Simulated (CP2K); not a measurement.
# C (Fd-3m) in CP2K: a series of runs

One crystal, C, is run at these levels: LDA; tasks: single point, equation of state.

Everything below comes from runs of CP2K 2026.2. Logs are shortened: lines on timing, memory, paths and dates and some standing lists are left out, and cuts for length are marked.

**Measured values to compare with.**

“Equation of state of cubic boron nitride at high pressures and temperatures”, 2007, arxiv:cond-mat/0702656 quotes, for a bulk crystal of C: bulk modulus 444.8 ± 0.8 GPa.

How close the calculation comes is told below.

## 1. Starting point

The structure is cubic, space group Fd-3m (No. 227). The conventional cell has a = 3.567 Å, b = 3.567 Å, c = 3.567 Å, α = 90.00°, β = 90.00°, γ = 90.00°. C (site symmetry -43m) is surrounded by 4 C at 1.54 Å.

This isn't the form of C at room conditions, which is graphite.

## 2. Single point, LDA, 5.67 Å³/atom

Contents of c_eos.inp:

```
&GLOBAL
  PROJECT c_eos
  RUN_TYPE ENERGY_FORCE
  PRINT_LEVEL LOW
&END GLOBAL
&FORCE_EVAL
  METHOD QS
  STRESS_TENSOR ANALYTICAL
  &DFT
    BASIS_SET_FILE_NAME BASIS_MOLOPT_UZH
    POTENTIAL_FILE_NAME GTH_POTENTIALS
    &MGRID
      CUTOFF 450
      REL_CUTOFF 60
      NGRIDS 4
    &END MGRID
    &QS
      METHOD GPW
      EPS_DEFAULT 1.0E-9
    &END QS
    &KPOINTS
      SCHEME MONKHORST-PACK 13 13 13
      GAMMA_CENTERED T
      SYMMETRY T
      SYMMETRY_BACKEND SPGLIB
    &END KPOINTS
    &SCF
      SCF_GUESS ATOMIC
      EPS_SCF 1.0E-6
      MAX_SCF 100
      ADDED_MOS 10
      CHOLESKY OFF
      EPS_EIGVAL 1.0E-7
      &DIAGONALIZATION ON
        ALGORITHM STANDARD
      &END DIAGONALIZATION
      &MIXING ON
        METHOD BROYDEN_MIXING
        ALPHA 0.4
        BETA 1.5
        NBUFFER 8
      &END MIXING
      &SMEAR ON
        METHOD FERMI_DIRAC
        ELECTRONIC_TEMPERATURE 116.05
      &END SMEAR
    &END SCF
    &XC
      &XC_FUNCTIONAL
        &LDA_X
        &END LDA_X
        &LDA_C_PW
        &END LDA_C_PW
      &END XC_FUNCTIONAL
    &END XC
    &PRINT
      &KPOINTS ON
      &END KPOINTS
      &MULLIKEN ON
      &END MULLIKEN
      &MO ON
        ENERGIES T
        OCCUPATION_NUMBERS T
        &EACH
          QS_SCF 0
        &END EACH
        ADD_LAST NUMERIC
      &END MO
    &END PRINT
  &END DFT
  &SUBSYS
    &CELL
      A 2.5220660407 0.0000000000 0.0000000000
      B 1.2610330204 2.1841732613 0.0000000000
      C 1.2610330204 0.7280577538 2.0592582991
      PERIODIC XYZ
    &END CELL
    &COORD
      SCALED
      C   0.7500000000 0.7500000000 0.7500000000
      C   0.5000000000 0.5000000000 0.5000000000
    &END COORD
    &KIND C
      BASIS_SET TZVP-MOLOPT-PBE-GTH-q4
      POTENTIAL GTH-PADE-q4
    &END KIND
    &PRINT
      &ATOMIC_COORDINATES ON
      &END ATOMIC_COORDINATES
      &CELL ON
      &END CELL
      &SYMMETRY ON
      &END SYMMETRY
    &END PRINT
  &END SUBSYS
  &PRINT
    &FORCES ON
    &END FORCES
    &STRESS_TENSOR ON
    &END STRESS_TENSOR
  &END PRINT
&END FORCE_EVAL
```

Potentials or basis: GTH_POTENTIALS C GTH-PADE-q4; TZVP-MOLOPT-PBE-GTH basis.

Started as:

```sh
> OMP_NUM_THREADS=1 cp2k.psmp -i c_eos.inp -o c_eos.out
```

c_eos.out:

```text

 CP2K| version string:                                       CP2K version 2026.2
 CP2K| Input file name                                                 c_eos.inp

 GLOBAL| Force Environment number                                              1
 GLOBAL| Basis set file name                                    BASIS_MOLOPT_UZH
 GLOBAL| Potential file name                                      GTH_POTENTIALS
 GLOBAL| MM Potential file name                                     MM_POTENTIAL
 GLOBAL| Coordinate file name                                      __STD_INPUT__
 GLOBAL| Method name                                                        CP2K
 GLOBAL| Project name                                                      c_eos
 GLOBAL| Run type                                                   ENERGY_FORCE
 GLOBAL| FFT library                                                       FFTW3
[... 8 lines left out ...]
 GLOBAL| CPU model name                                                  UNKNOWN

 CELL| Volume [angstrom^3]:                                            11.343690
 CELL| Vector a [angstrom]:       2.522     0.000     0.000   |a| =     2.522066
 CELL| Vector b [angstrom]:       1.261     2.184     0.000   |b| =     2.522066
 CELL| Vector c [angstrom]:       1.261     0.728     2.059   |c| =     2.522066
 CELL| Angle (b,c), alpha [degree]:                                    60.000000
 CELL| Angle (a,c), beta  [degree]:                                    60.000000
 CELL| Angle (a,b), gamma [degree]:                                    60.000000
 CELL| Numerically orthorhombic:                                              NO
 CELL| Periodicity                                                           XYZ

 CELL_REF| Volume [angstrom^3]:                                        11.343690
 CELL_REF| Vector a [angstrom     2.522     0.000     0.000   |a| =     2.522066
 CELL_REF| Vector b [angstrom     1.261     2.184     0.000   |b| =     2.522066
 CELL_REF| Vector c [angstrom     1.261     0.728     2.059   |c| =     2.522066
 CELL_REF| Angle (b,c), alpha [degree]:                                60.000000
 CELL_REF| Angle (a,c), beta  [degree]:                                60.000000
[... 12 lines left out ...]
 TOTAL NUMBERS AND MAXIMUM NUMBERS

  Total number of            - Atomic kinds:                                   1
                             - Atoms:                                          2
                             - Shell sets:                                     2
                             - Shells:                                        14
                             - Primitive Cartesian functions:                 10
                             - Cartesian basis functions:                     36
                             - Spherical basis functions:                     34

  Maximum angular momentum of- Orbital basis functions:                        2
                             - Local part of the GTH pseudopotential:          2
                             - Non-local part of the GTH pseudopotential:      0

 MODULE QUICKSTEP: ATOMIC COORDINATES IN ANGSTROM

   Atom Kind Element         X             Y             Z       Z(eff)     Mass
      1    1 C     6      3.783099      2.184173      1.544444   4.0000  12.0107
      2    1 C     6      2.522066      1.456116      1.029629   4.0000  12.0107

 Crystal Symmetry Information
       International Symbol:                                               Fd-3m
       Point Group Symbol:                                                  m-3m
       Schoenflies Symbol:                                                  Oh^7
       Number of Symmetry Operations:                                         48

 SCF PARAMETERS         Density guess:                                    ATOMIC
                        --------------------------------------------------------
                        max_scf:                                             100
[... 7 lines left out ...]
                        --------------------------------------------------------
                        level_shift [a.u.]:                             0.000000
                        added MOs                                        10    0
                        --------------------------------------------------------
                        Mixing method:                            BROYDEN_MIXING
                                                charge density mixing in g-space
                        --------------------------------------------------------
                        Smear method:                                FERMI_DIRAC
                        Electronic temperature [K]:                        116.0
                        Electronic temperature [a.u.]:                  3.68E-04
                        Accuracy threshold:                             1.00E-10
[... 54 lines left out ...]
  Core density on regular grids:                7.9999999935       -0.0000000065
  Total charge density on r-space grids:       -0.0000000038
  Total charge density g-space grids:          -0.0000000038

  Overlap energy of the core charge distribution:               0.00000007225428
  Self energy of the core charge distribution:                -25.87799699471219
  Core Hamiltonian energy:                                      8.31134779556694
  Hartree energy:                                               9.67857642522226
  Exchange-correlation energy:                                 -3.53324377359151
  Electronic entropic energy:                                  -0.00000000000000
  Fermi energy:                                                 0.51184195252561

  Total energy:                                               -11.42131647526022
  Total energy (extrapolated to T->0):                        -11.42131647526022

 MO| EIGENVALUES AND OCCUPATION NUMBERS FOR K POINT 1
 MO|
 MO|  Index      Eigenvalue [a.u.]        Eigenvalue [eV]             Occupation
 MO|      1              -0.181531              -4.939720               2.000000
 MO|      2              -0.073276              -1.993930               2.000000
 MO|      3               0.300330               8.172394               2.000000
 MO|      4               0.300330               8.172395               2.000000
 MO|      5               0.724721              19.720658               0.000000
 MO|      6               0.724721              19.720663               0.000000
 MO|      7               0.742078              20.192976               0.000000
 MO|      8               1.015590              27.635610               0.000000
 MO|      9               1.209048              32.899876               0.000000
 MO|     10               1.428610              38.874444               0.000000
 MO|     11               1.622541              44.151586               0.000000
 MO|     12               1.622542              44.151607               0.000000
 MO|     13               2.040625              55.528224               0.000000
 MO|     14               2.040625              55.528243               0.000000
 MO| Sum:                                                               8.000000
 MO| E(Fermi):            0.511842 a.u.         13.927928 eV
 MO| Band gap:            0.424391 a.u.         11.548264 eV
[... 253 lines left out ...]
 MO| EIGENVALUES AND OCCUPATION NUMBERS FOR K POINT 14
 MO|
 MO|  Index      Eigenvalue [a.u.]        Eigenvalue [eV]             Occupation
 MO|      1              -0.212718              -5.788343               2.000000
 MO|      2              -0.021637              -0.588778               2.000000
 MO|      3               0.272355               7.411169               2.000000
 MO|      4               0.305103               8.302287               2.000000
 MO|      5               0.726228              19.761676               0.000000
 MO|      6               0.728638              19.827238               0.000000
 MO|      7               0.758811              20.648296               0.000000
 MO|      8               0.999300              27.192324               0.000000
 MO|      9               1.192826              32.458458               0.000000
 MO|     10               1.429952              38.910971               0.000000
 MO|     11               1.511726              41.136154               0.000000
 MO|     12               1.676959              45.632370               0.000000
 MO|     13               2.082948              56.679910               0.000000
 MO|     14               2.154267              58.620575               0.000000
 MO| Sum:                                                               8.000000
 MO| E(Fermi):            0.511842 a.u.         13.927928 eV
 MO| Band gap:            0.421125 a.u.         11.459389 eV

 [... the levels of further k-points ...]

 !-----------------------------------------------------------------------------!
                     Mulliken Population Analysis

 #  Atom  Element  Kind  Atomic population                           Net charge
       1     C        1          4.000000                             -0.000000
       2     C        1          4.000000                             -0.000000
 # Total charge                              8.000000                 -0.000000

 !-----------------------------------------------------------------------------!

 ENERGY| Total FORCE_EVAL ( QS ) energy [hartree]            -11.421316411471736

 FORCES| Atomic forces [hartree/bohr]
 FORCES|   Atom     x               y               z               |f|
 FORCES|      1  1.00362787E-08 -1.09272037E-08  2.17950537E-09   1.49960300E-08
 FORCES|      2 -1.00362792E-08  1.09272078E-08 -2.17950394E-09   1.49960330E-08
 FORCES| Sum    -4.89890187E-16  4.02616899E-15  1.42929537E-15
 FORCES| Total atomic force                                       4.30033887E-15

 STRESS| Analytical stress tensor [bar]
 STRESS|                        x                   y                   z
 STRESS|      x       -1.11310675038E+05   6.33832320134E-02   1.18501941677E-02
 STRESS|      y        6.33832320134E-02  -1.11309672808E+05   2.93503170083E-01
 STRESS|      z        1.18501941677E-02   2.93503170083E-01  -1.11309822442E+05
 STRESS| 1/3 Trace                                            -1.11310056763E+05
 STRESS| Determinant                                          -1.37912367091E+15

 STRESS| Eigenvectors and eigenvalues of the analytical stress tensor [bar]
 STRESS|                        1                   2                   3
 STRESS| Eigenvalues  -1.11310679087E+05  -1.11310049133E+05  -1.11309442068E+05
 STRESS|      x           0.997825053154     -0.046728488639      0.046493135491
 STRESS|      y          -0.065355888034     -0.609415378040      0.790152836423
 STRESS|      z           0.008589016098      0.791472896161      0.611143913857
```

Run time: 53 s. Hardware: 1 thread of Arm Neoverse V1, shared host; peak memory 0.21 GiB.

Results:

```yaml
Free_energy: -310.7898 eV
Pressure: -11.1 GPa
Band_gap_on_the_k_mesh: 4.53 eV, indirect (least direct gap 5.66 eV)
```

Caveat: an odd mesh through Γ misses points on the zone boundary, where band edges often lie; the basis of atomic orbitals isn't converged, which shifts pressures, moduli and gaps.

## 3. Single point, LDA, 5.56 Å³/atom (volume scaled by 0.98)

Changes to c_eos.inp since step 2:

```diff
@@ -11,2 +11,3 @@
     POTENTIAL_FILE_NAME GTH_POTENTIALS
+    WFN_RESTART_FILE_NAME previous-RESTART.kp
     &MGRID
@@ -27,3 +28,3 @@
     &SCF
-      SCF_GUESS ATOMIC
+      SCF_GUESS RESTART
       EPS_SCF 1.0E-6
@@ -72,5 +73,5 @@
     &CELL
-      A 2.5220660407 0.0000000000 0.0000000000
-      B 1.2610330204 2.1841732613 0.0000000000
-      C 1.2610330204 0.7280577538 2.0592582991
+      A 2.5051389130 0.0000000000 0.0000000000
+      B 1.2525694565 2.1695139387 0.0000000000
+      C 1.2525694565 0.7231713129 2.0454373572
       PERIODIC XYZ
```

Potentials or basis: GTH_POTENTIALS C GTH-PADE-q4; TZVP-MOLOPT-PBE-GTH basis.

Started as:

```sh
> OMP_NUM_THREADS=1 cp2k.psmp -i c_eos.inp -o c_eos.out
```

It took 59 s on 1 thread of Arm Neoverse V1, shared host; peak memory 0.21 GiB.

Results (log left out):

* Free energy: -310.7995 eV
* Pressure: -2.3 GPa
* Band gap on the k mesh: 4.58 eV, indirect (least direct gap 5.71 eV)

Caveat: an odd mesh through Γ misses points on the zone boundary, where band edges often lie; the basis of atomic orbitals isn't converged, which shifts pressures, moduli and gaps.

## 4. Single point, LDA, 5.79 Å³/atom (volume scaled by 1.02)

Changes to c_eos.inp since step 3:

```diff
@@ -73,5 +73,5 @@
     &CELL
-      A 2.5051389130 0.0000000000 0.0000000000
-      B 1.2525694565 2.1695139387 0.0000000000
-      C 1.2525694565 0.7231713129 2.0454373572
+      A 2.5387689516 0.0000000000 0.0000000000
+      B 1.2693844758 2.1986384064 0.0000000000
+      C 1.2693844758 0.7328794688 2.0728961687
       PERIODIC XYZ
```

Started as:

```sh
> OMP_NUM_THREADS=1 cp2k.psmp -i c_eos.inp -o c_eos.out
```

Run time: 52 s. Hardware: 1 thread of Arm Neoverse V1, shared host; peak memory 0.21 GiB.

It converged, with:

* Free energy: -310.7683 eV
* Pressure: -19.2 GPa
* Band gap on the k mesh: 4.48 eV, indirect (least direct gap 5.60 eV)

Caveat: an odd mesh through Γ misses points on the zone boundary, where band edges often lie; the basis of atomic orbitals isn't converged, which shifts pressures, moduli and gaps.

## 5. Single point, LDA, 5.44 Å³/atom (volume scaled by 0.96)

Changes to c_eos.inp since step 4:

```diff
@@ -73,5 +73,5 @@
     &CELL
-      A 2.5387689516 0.0000000000 0.0000000000
-      B 1.2693844758 2.1986384064 0.0000000000
-      C 1.2693844758 0.7328794688 2.0728961687
+      A 2.4879798887 0.0000000000 0.0000000000
+      B 1.2439899444 2.1546537878 0.0000000000
+      C 1.2439899444 0.7182179293 2.0314270726
       PERIODIC XYZ
```

Started as:

```sh
> OMP_NUM_THREADS=1 cp2k.psmp -i c_eos.inp -o c_eos.out
```

Wall time 65 s (1 thread of Arm Neoverse V1, shared host); peak memory 0.21 GiB.

Results (log left out):

| Item | Value |
| --- | --- |
| Free energy | -310.7960 eV |
| Pressure | 7.4 GPa |
| Band gap on the k mesh | 4.63 eV, indirect (least direct gap 5.77 eV) |

Caveat: an odd mesh through Γ misses points on the zone boundary, where band edges often lie; the basis of atomic orbitals isn't converged, which shifts pressures, moduli and gaps.

## 6. Single point, LDA, 5.90 Å³/atom (volume scaled by 1.04)

Changes to c_eos.inp since step 5:

```diff
@@ -73,5 +73,5 @@
     &CELL
-      A 2.4879798887 0.0000000000 0.0000000000
-      B 1.2439899444 2.1546537878 0.0000000000
-      C 1.2439899444 0.7182179293 2.0314270726
+      A 2.5552549262 0.0000000000 0.0000000000
+      B 1.2776274631 2.2129156793 0.0000000000
+      C 1.2776274631 0.7376385598 2.0863569106
       PERIODIC XYZ
```

Potentials or basis: GTH_POTENTIALS C GTH-PADE-q4; TZVP-MOLOPT-PBE-GTH basis.

Started as:

```sh
> OMP_NUM_THREADS=1 cp2k.psmp -i c_eos.inp -o c_eos.out
```

Wall time 48 s (1 thread of Arm Neoverse V1, shared host); peak memory 0.21 GiB.

Results (log left out):

| Property | Result |
| --- | --- |
| Free energy | -310.7359 eV |
| Pressure | -26.4 GPa |
| Band gap on the k mesh | 4.43 eV, indirect (least direct gap 5.55 eV) |

Caveat: an odd mesh through Γ misses points on the zone boundary, where band edges often lie; the basis of atomic orbitals isn't converged, which shifts pressures, moduli and gaps.

## 7. Single point, LDA, 5.33 Å³/atom (volume scaled by 0.94)

Changes to c_eos.inp since step 6:

```diff
@@ -73,5 +73,5 @@
     &CELL
-      A 2.5552549262 0.0000000000 0.0000000000
-      B 1.2776274631 2.2129156793 0.0000000000
-      C 1.2776274631 0.7376385598 2.0863569106
+      A 2.4705808587 0.0000000000 0.0000000000
+      B 1.2352904294 2.1395857858 0.0000000000
+      C 1.2352904294 0.7131952620 2.0172208241
       PERIODIC XYZ
```

Started as:

```sh
> OMP_NUM_THREADS=1 cp2k.psmp -i c_eos.inp -o c_eos.out
```

Run time: 53 s. Hardware: 1 thread of Arm Neoverse V1, shared host; peak memory 0.2 GiB.

It converged, with:

```
Free energy            : -310.7781 eV
Pressure               : 18.1 GPa
Band gap on the k mesh : 4.68 eV, indirect (least direct gap 5.83 eV)
```

Caveat: an odd mesh through Γ misses points on the zone boundary, where band edges often lie; the basis of atomic orbitals isn't converged, which shifts pressures, moduli and gaps.

## 8. Single point, LDA, 6.01 Å³/atom (volume scaled by 1.06)

Changes to c_eos.inp since step 7:

```diff
@@ -73,5 +73,5 @@
     &CELL
-      A 2.4705808587 0.0000000000 0.0000000000
-      B 1.2352904294 2.1395857858 0.0000000000
-      C 1.2352904294 0.7131952620 2.0172208241
+      A 2.5715308741 0.0000000000 0.0000000000
+      B 1.2857654371 2.2270110636 0.0000000000
+      C 1.2857654371 0.7423370212 2.0996461664
       PERIODIC XYZ
```

Started as:

```sh
> OMP_NUM_THREADS=1 cp2k.psmp -i c_eos.inp -o c_eos.out
```

It took 53 s on 1 thread of Arm Neoverse V1, shared host; peak memory 0.21 GiB.

Results (log left out):

- Free energy: -310.6937 eV
- Pressure: -33.1 GPa
- Band gap on the k mesh: 4.38 eV, indirect (least direct gap 5.50 eV)

Caveat: an odd mesh through Γ misses points on the zone boundary, where band edges often lie; the basis of atomic orbitals isn't converged, which shifts pressures, moduli and gaps.

## 9. Equation of state, LDA

Potentials or basis: GTH_POTENTIALS C GTH-PADE-q4; TZVP-MOLOPT-PBE-GTH basis.

This step only gathers the single runs of the series.

What came out:

```yaml
Equilibrium_volume: 5.53 Å³/atom
Bulk_modulus: 462 GPa
Pressure_derivative_of_the_bulk_modulus: 3.7
```

Energy against volume, from the lowest point:
```tsv
volume (Å³/atom)	energy (meV/atom)
5.332	10.70
5.445	1.75
5.558	0.00
5.672	4.82
5.785	15.58
5.899	31.78
6.012	52.88
```

Caveat: the basis of atomic orbitals isn't converged, which shifts pressures, moduli and gaps.

## 10. How close it comes

Step 9. Measured bulk modulus of C: 444.8 GPa (quoted in “Equation of state of cubic boron nitride at high pressures and temperatures”, 2007, arxiv:cond-mat/0702656). This calculation gives 462 GPa (+3.8 %). 3 values of this kind are on record (442 to 444.8 GPa); this one was drawn at random among those near their median, those with a stated uncertainty first. The fit is for a static lattice scaled at fixed shape and fixed fractional positions.
